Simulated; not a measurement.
This script for a single point of Al, space group Fm-3m with the program, Python API holds a mistake.

`POSCAR`
```text
Al
1.0
   0.00000000    2.02480500    2.02480500
   2.02480500    0.00000000    2.02480500
   2.02480500    2.02480500    0.00000000
Al
1
Direct
   0.00000000    0.00000000    0.00000000
```

Script `al_scf.py`:
```python
"""Ground state of Al at the given structure."""

from pathlib import Path

import dft as az
from ase.io import read
import numpy as np


def main() -> None:
    atoms = read("POSCAR", format="vasp")
    structure = az.Crystal.from_ase(atoms)

    # the calculation
    model = (
        structure.calculation()
        .kpoints(4, 4, 4, spacing=0.3)
        .occupations("cold")
        .pseudopotentials("paw")
        .basis(420)
        .functional("lda")
        .density()
        .potential()
        .electron_localization_function()
        .output_files(volumetric_format="npy")
        .band_table()
    )
    session = model.session()
    planned = session.plan(threads=1)
    done = planned.execute()
    data = done.report

    print(f"free energy      {data['free_energy_ev']:.5f} eV")
    print(f"per atom         {data['free_energy_ev'] / len(done.lattice.sites):.5f} eV")
    print(f"SCF iterations   {data['n_iterations']}  (converged: {data['converged']})")

    folder = Path(done.write_results("fields"))
    for name in sorted(p.name for p in folder.glob("*.npy")):
        field = np.load(folder / name)
        print(f"{name:16s} {str(field.shape):16s} min {field.min():10.4f}  mean {field.mean():10.4f}  max {field.max():10.4f}")

    gap = None if "band_edges_ev" not in data else data["band_edges_ev"][1] - data["band_edges_ev"][0]
    print("gap on the k mesh:", "none reported" if gap is None else f"{gap:.3f} eV")

    rho = done.density()
    total = sum(ch.density_e_per_ang3 for ch in rho.channels[:2]) if len(rho.channels) < 3 else rho.channels[0].density_e_per_ang3
    print("grid", rho.dims, "electrons", round(float(total.mean() * rho.cell_volume_ang3), 4))
    profile = total.mean(axis=(0, 2))
    print("planar average along grid axis 1 (e/A^3):")
    print(np.array2string(profile[:: max(len(profile) // 16, 1)], precision=4))


if __name__ == "__main__":
    main()
```

Output of `python al_scf.py`:
```text
Traceback (most recent call last):
  File "al_scf.py", line 54, in <module>
    main()
    ~~~~^^
  File "al_scf.py", line 17, in main
    .kpoints(4, 4, 4, spacing=0.3)
     ~~~~~~~^^^^^^^^^^^^^^^^^^^^^^
  ...
dft.errors.InputError: .kpoints(mesh=…, spacing=…): a call gives one of these, and each replaces what the others stated  [kpoints.mp_grid]
```
(Library frames cut from the traceback.)

Find the fault and give the corrected script.

The fault: mesh divisions and a spacing exclude each other. Mended:

```diff
--- before
+++ after
@@ -16,3 +16,3 @@
         structure.calculation()
-        .kpoints(4, 4, 4, spacing=0.3)
+        .kpoints(9, center="gamma")
         .occupations("cold")
```

After the fix:

Running `python al_scf.py` prints:
```text
free energy      -512.83891 eV
per atom         -512.83891 eV
SCF iterations   5  (converged: True)
elf.npy          (20, 20, 20)     min     0.0286  mean     0.4887  max     0.6501
rho.npy          (20, 20, 20)     min     0.0625  mean     0.1807  max     0.2181
v_es.npy         (20, 20, 20)     min   -12.0746  mean     3.1396  max    10.2060
v_tot.npy        (20, 20, 20)     min   -25.1016  mean    -6.9481  max     2.1559
gap on the k mesh: none reported
grid (20, 20, 20) electrons 3.0
planar average along grid axis 1 (e/A^3):
[0.1812 0.1813 0.1815 0.1822 0.1831 0.1837 0.1831 0.181  0.178  0.1753
 0.1742 0.1753 0.178  0.181  0.1831 0.1837 0.1831 0.1822 0.1815 0.1813]
```

What to keep in mind:
- Total energies depend on the potentials; only differences at equal settings carry meaning.
- For a metal this k-point mesh is coarse: on a finer one energies can move by several to tens of meV an atom and pressures by half a GPa or more, differences at one mesh by less.
- Densities and potentials on the grid are those of the valence electrons, and inside the cores they hang on the potentials used.
- Levels are Kohn-Sham eigenvalues on this mesh.

(Lines on the test bed's own set-up are left out of the output.)
